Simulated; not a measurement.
CuO:

```xyz
4
Lattice="2.8795 0.0000 0.0000 0.0391 2.8793 0.0000 0.0175 0.0172 5.1763" Properties=species:S:1:pos:R:3 pbc="T T T"
Cu    0.0195    1.4396    0.0000
Cu    1.4485    0.0086    2.5882
O     2.8881    0.0177    3.8817
O     0.0479    2.8788    1.2947
```

The cell comes from a database or a generator and needn't be the stable form of this composition.

Base run:

| Quantity | Value |
| --- | --- |
| Program | unnamed code |
| Functional | PBEsol |
| Potentials or basis | all-electron LAPW, non-relativistic |
| Cutoff | 413 eV (chosen from the basis error) |
| Basis error allowed | 0.002 eV/atom |
| k mesh | 9 × 9 × 5 |
| Occupations | fermi-dirac, width 0.05 eV |
| Spin | no spin polarisation |

Its results: pressure 0.3 GPa; largest force 0.011 eV/Å.

Question: The run is repeated on the same cell with these changes: potentials or basis from all-electron LAPW, non-relativistic to all-electron LAPW, scalar-relativistic. What comes out?

Answer: Pressure -2.0 GPa; largest force 0.013 eV/Å.

Caveats: the run has no spin polarisation.

Cost: of two timed runs behind this (PBEsol band structure; inputs of 4 atoms), the shorter took 66 s of wall time and the longer 73 s, on 2 threads of Arm Neoverse V2. The hosts were shared, so the times are rough. The program was a development build.
